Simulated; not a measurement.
Zone-centre phonons of AlP at 3 GPa: input and output

Computed with an electronic-structure code, DFT PBE, scalar-relativistic, plane waves, PAW.

Launched with:
```bash
dft run input.yaml --threads 1 --pin off --max-ram 3072MiB --backend cpu --events-out ev --progress --plain --runs-dir out
```

Input (bare energies are in eV):
```yaml
crystal:
  lattice:
    - [3.8436361923, 0.0, 0.0]
    - [-1.9218180962, 3.3286865854, 0.0]
    - [0.0, 0.0, 6.3116119455]
  atoms:
    - { symbol: Al, position: [0.3333333333, 0.6666666667, 0.0001367797] }
    - { symbol: Al, position: [0.6666666667, 0.3333333333, 0.5001367797] }
    - { symbol: P, position: [0.3333333333, 0.6666666667, 0.3748632203] }
    - { symbol: P, position: [0.6666666667, 0.3333333333, 0.8748632203] }
basis:
  ecutwfc: 420
kpoints:
  mp_grid: { grid: [12, 12, 4] }
hamiltonian:
  xc: pbe
scf:
  occupations: { method: fixed }
output:
  eigenvalues: true
phonons:
  method: dfpt
  dielectric: true
  rigid_motions: translations
  eigenvectors: true
```

The end of the output:
```
--- Phonons (Γ-DFPT): 4 representative perturbations + reference, on 164 of 576 k-points (Σ response iterations 12) ---
  k mesh reduced under 2 symmetry operations, with k and −k counted as one. Each operation leaves every solved perturbation unchanged. A smaller set is not considered because the run solves the response ...
  ASR residual: 1.209e-4 → 0.000e0 eV/Å²; symmetrization residual: 1.312e-4 eV/Å²
  ASR residual per site (eV/Å²): 8.43e-5 8.43e-5 1.21e-4 1.21e-4
  Γ frequencies (cm⁻¹): 0.00 0.00 0.00 99.31 99.31 337.54 406.33 429.69 429.69 437.47 443.10 443.10
  ε∞ (high-frequency dielectric tensor):
        8.026452    -0.000000    -0.000000
       -0.000000     8.026452     0.000000
        0.000000    -0.000000     8.391983
  ε⁰ (static dielectric tensor: ions relaxed, cell fixed):
       10.054118    -0.000000     0.000000
       -0.000000    10.054118     0.000000
        0.000000     0.000000    10.808298
  ε⁰ − ε∞ (ionic part):
        2.027666    -0.000000     0.000000
       -0.000000     2.027666     0.000000
        0.000000     0.000000     2.416315
  softest optical mode at Γ: 99.31 cm⁻¹; the repairs (sum rule, projections) moved no ω² at Γ by more than (4.11 cm⁻¹)²
  Born effective charges Z* (e; rows j = field, columns β = displacement):
    site 0:
         2.17038   -0.00000   -0.00000
        -0.00000    2.17038    0.00000
        -0.00000    0.00000    2.33918
    site 1:
         2.17038   -0.00000    0.00000
        -0.00000    2.17038    0.00000
        -0.00000    0.00000    2.33918
    site 2:
        -2.17038    0.00000   -0.00000
         0.00000   -2.17038    0.00000
         0.00000    0.00000   -2.33918
    site 3:
        -2.17038    0.00000    0.00000
         0.00000   -2.17038   -0.00000
        -0.00000   -0.00000   -2.33918
  Z* charge neutrality: 8.864e-4 e pre-enforcement
  solved inside a basis spanned on kpoints, on 12×12×6 k-points, its susceptibility summed on 14×14×8: ε∞ is read to err by 2.4e-2, Z* by 9.5e-3 e (field_mesh: kpoints solves on kpoints); Z* is corrected for ...
  optical modes at Γ without the LO–TO term, one row a degenerate level:
      ω (cm⁻¹) modes IR ((D/Å)²/amu)
         99.31      2             0.0000
        337.54      1             0.0000
        406.33      1             0.0000
        429.69      2             0.0000
        437.47      1            17.5086
        443.10      2            30.1458
  optical modes at Γ + LO–TO along q̂ = [1.0000, 0.0000, 0.0000]:
      ω (cm⁻¹) modes IR ((D/Å)²/amu)
         99.31      2             0.0000
        337.54      1             0.0000
        406.33      1             0.0000
        429.69      2             0.0000
        437.47      1            17.5086
        443.10      1            15.0729
        495.92      1            15.0729
  optical modes at Γ + LO–TO along q̂ = [0.0000, 1.0000, 0.0000]:
      ω (cm⁻¹) modes IR ((D/Å)²/amu)
         99.31      2             0.0000
        337.54      1             0.0000
        406.33      1             0.0000
        429.69      2             0.0000
        437.47      1            17.5086
        443.10      1            15.0729
        495.92      1            15.0729
  optical modes at Γ + LO–TO along q̂ = [0.0000, 0.0000, 1.0000]:
      ω (cm⁻¹) modes IR ((D/Å)²/amu)
         99.31      2             0.0000
        337.54      1             0.0000
        406.33      1             0.0000
        429.69      2             0.0000
        443.10      2            30.1458
        496.48      1            17.5086
```

Time: 2.9 min on 1 thread of Arm Neoverse V1 (shared host), peak memory 0.91 GiB.

The run warned that the force constants aren't converged on this k mesh, so the frequencies and all that is formed from them are rough.

This wurtzite form isn't the usual stable structure of the compound at low pressure.